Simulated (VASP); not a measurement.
# AlAs: excitons by G0W0 and the Bethe-Salpeter equation

AlAs, F-43m (no. 216), 2 atoms in the cell.

| Spin-orbit coupling | First bright excitation (eV) | Direct quasiparticle gap on the mesh (eV) | Direct Kohn-Sham gap on the mesh (eV) | Time (s) |
|---|---|---|---|---|
| no | 2.74 | 2.95 | 2.04 | 10 |
| yes | 2.64 | 2.85 | 1.94 | 42 |

Limits: The 4×4×4 mesh is coarse for a spectrum: peaks stand apart that a denser mesh merges, and ε at zero frequency comes out too high; bands, mesh and cutoff of the G0W0 step are small, so absolute energies aren't converged; row 1: the pairs hold 4 valence and 4 conduction bands, and what lies beyond is missing from ε; the run without spin-orbit coupling holds singlets alone, the other one triplet-like states too; the excitation given is the first strong one; on so coarse a mesh the pull between electron and hole comes out too strong, so excitations lie too far below the gap; row 2: the pairs hold 8 valence and 8 conduction bands, and what lies beyond is missing from ε.

## Input of the first row

INCAR.step1:
```
SYSTEM = AlAs
PREC     = Accurate       ! precision mode
ENCUT    = 240            ! plane-wave cutoff, eV
ISMEAR   = 0              ! smearing method
SIGMA    = 0.02           ! smearing width, eV
EDIFF    = 1E-8           ! SCF threshold, eV
LASPH    = .True.         ! aspherical terms in the spheres
KPAR     = 4            
LWAVE    = .True.         ! write WAVECAR
LCHARG   = .False.        ! write CHGCAR
```

INCAR.step2, as INCAR.step1 but for:
```
- EDIFF = 1E-8
+ EDIFF = 1E-7
+ ALGO = Exact
+ NELM = 1
+ LOPTICS = .True.
+ ISTART = 1
+ NBANDS = 36
+ NEDOS = 2000
```

INCAR.step3, as INCAR.step2 but for:
```
- EDIFF = 1E-7
- ALGO = Exact
- NELM = 1
- LOPTICS = .True.
- NEDOS = 2000
+ ALGO = EVGW0
+ NELMGW = 1
+ ENCUTGW = 100
+ NOMEGA = 96
+ OMEGAMAX = 20
+ NBANDSGW = 20
+ PRECFOCK = Fast
```

INCAR.step4, as INCAR.step3 but for:
```
- LWAVE = .True.
- ALGO = EVGW0
- NELMGW = 1
- NOMEGA = 96
- OMEGAMAX = 20
- NBANDSGW = 20
+ LWAVE = .False.
+ ALGO = BSE
+ NBANDSO = 4
+ NBANDSV = 4
+ IBSE = 2
+ NBSEEIG = 4
+ ANTIRES = 0
+ OMEGAMAX = 25
+ CSHIFT = 0.15
+ NOMEGA = 1000
```

KPOINTS:
```
k-points
0
Gamma
  4 4 4
```

POSCAR:
```
AlAs
1.0
    0.0000000000      2.8304000000      2.8304000000
    2.8304000000      0.0000000000      2.8304000000
    2.8304000000      2.8304000000      0.0000000000
As Al
1 1
Direct
    0.7500000000      0.7500000000      0.7500000000
    0.0000000000      0.0000000000      0.0000000000
```

Commands (each step's output is kept before the next begins):
```
cat potpaw_PBE.64/As_GW/POTCAR potpaw_PBE.64/Al_GW/POTCAR > POTCAR
cp INCAR.step1 INCAR
mpirun -np 4 vasp_std > vasp.out
cp INCAR.step2 INCAR
mpirun -np 4 vasp_std > vasp.out
cp INCAR.step3 INCAR
mpirun -np 4 vasp_std > vasp.out
cp INCAR.step4 INCAR
mpirun -np 4 vasp_std > vasp.out
```

VASP 6.6.1 took 10 s on 4 cores (Intel Xeon 6975P-C (Granite Rapids)), a shared host.
